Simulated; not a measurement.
# TaGa₃: competing structures

Level of theory: DFT r2SCAN, scalar-relativistic, plane waves, PAW. Settings: cutoff 500 eV, Γ-centred meshes no coarser than 0.19 Å⁻¹ for metals and 0.3 Å⁻¹ for insulators (2π included), Gaussian smearing.

Temperature and zero-point effects are left out. Only the structures computed here compete, so a lower one can exist. The k mesh leaves about 4 meV/atom of noise in metals. Spin–orbit coupling is left out. No run is spin-polarised.

| # | started from | space group | atoms | V (Å³/atom) | ΔE (meV/atom) | gap on mesh (eV) |
| --- | --- | --- | --- | --- | --- | --- |
| 1 | database cell | I4/mmm (No. 139) | 4 | 15.6 | 0 | 0.00 |
| 2 | BiF3 (D0_3) type | Fm-3m (No. 225) | 4 | 16.8 | 680 | 0.00 |

The lowest structure: Space group I4/mmm (No. 139), tetragonal, a = 3.789 Å, c = 8.668 Å. Ta is coordinated by 4 Ga at 2.68 Å and 8 Ga at 2.88 Å; Ga on Wyckoff site b (1 atom of the primitive cell) has 4 Ta at 2.68 Å and 8 Ga at 2.88 Å; Ga on Wyckoff site d (2 atoms of the primitive cell) has 4 Ga at 2.68 Å, 4 Ga at 2.88 Å and 4 Ta at 2.88 Å. Its energy against the elements is -0.20 eV/atom. Energies over the elements count from the lowest elemental structures computed at the same level, with no empirical corrections.

```cif
data_structure
_symmetry_space_group_name_H-M 'I4/mmm'
_symmetry_Int_Tables_number 139
_cell_length_a 3.7890
_cell_length_b 3.7890
_cell_length_c 8.6678
_cell_angle_alpha 90.000
_cell_angle_beta 90.000
_cell_angle_gamma 90.000
_cell_volume 124.44
loop_
_atom_site_label
_atom_site_type_symbol
_atom_site_symmetry_multiplicity
_atom_site_Wyckoff_symbol
_atom_site_fract_x
_atom_site_fract_y
_atom_site_fract_z
_atom_site_occupancy
Ta1 Ta 2 a 0.00000 0.00000 0.00000 1
Ga1 Ga 2 b 0.50000 0.50000 0.00000 1
Ga2 Ga 4 d 0.00000 0.50000 0.25000 1
```

The second: Space group Fm-3m (No. 225), cubic, a = 6.460 Å. Ta has 8 Ga at 2.80 Å and 6 Ga at 3.23 Å; Ga on Wyckoff site b (1 atom of the primitive cell) is coordinated by 8 Ga at 2.80 Å and 6 Ta at 3.23 Å; around Ga on Wyckoff site c (2 atoms of the primitive cell) lie 4 Ga at 2.80 Å, 4 Ta at 2.80 Å and 6 Ga at 3.23 Å.

Cost: 7 of the runs behind this took 8.1 s to 7.8 min of wall time each (median 92 s), on 1 to 4 threads of Arm Neoverse V1 or Arm Neoverse V2 (where recorded). Launch command of the longest: `dft run input.yaml --threads 1 --pin off --max-ram 2560MiB --backend cpu --events-out ev --progress --plain --runs-dir out`. Some hosts were shared, so the times are rough. The program was a development build.
